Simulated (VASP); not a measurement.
# What a denser k mesh costs: phonons at the zone centre

VASP 6.6.1. In each row only this setting changes. Both runs of a row used the same kind of processor and as many cores (2 or 4) on a shared host; rows can differ in both.

| Material | Functional | Atoms | k mesh, loosest | Irreducible k points | Time (s) | k mesh, tightest | Irreducible k points | Time (s) | Ratio |
|---|---|---|---|---|---|---|---|---|---|
| Te (P3_121) | PBE | 3 | 4 × 4 × 2 | 8 | 7.1 | 8 × 8 × 6 | 50 | 21 | 3.0 |
| Li₂S (Fm-3m) | PBE | 3 | 4 × 4 × 4 | 8 | 9.6 | 10 × 10 × 10 | 47 | 25 | 2.6 |
| PbTe (Fm-3m) | PBEsol | 2 | 3 × 3 × 3 | 4 | 10 | 8 × 8 × 8 | 29 | ? | ? |
| GaAs (F-43m) | PBEsol | 2 | 4 × 4 × 4 | 8 | 14 | 8 × 8 × 8 | 29 | 28 | 2.1 |
| GaN (F-43m) | PBE | 2 | 4 × 4 × 4 | 8 | 5.7 | 12 × 12 × 12 | 72 | 29 | 5.1 |
| SrCl₂ (Fm-3m) | PBEsol | 3 | 2 × 2 × 2 | 3 | 8.9 | 8 × 8 × 8 | 29 | 31 | 3.5 |
| Mg₂Ge (Fm-3m) | r2SCAN | 3 | 4 × 4 × 4 | 8 | 142 | 8 × 8 × 8 | 29 | 205 | 1.4 |
| Ni₃Si (Pm-3m) | LDA | 4 | 4 × 4 × 4 | 10 | 34 | 14 × 14 × 14 | 120 | 270 | 7.9 |

About how long would the open run take?

It took 26 s, 2.5 times the time of the loosest run.

The tightest run takes 1.4 to 7.9 times as long as the loosest, 2.8 times in the median. These times include fixed costs, such as the start and steps that the setting doesn't touch.
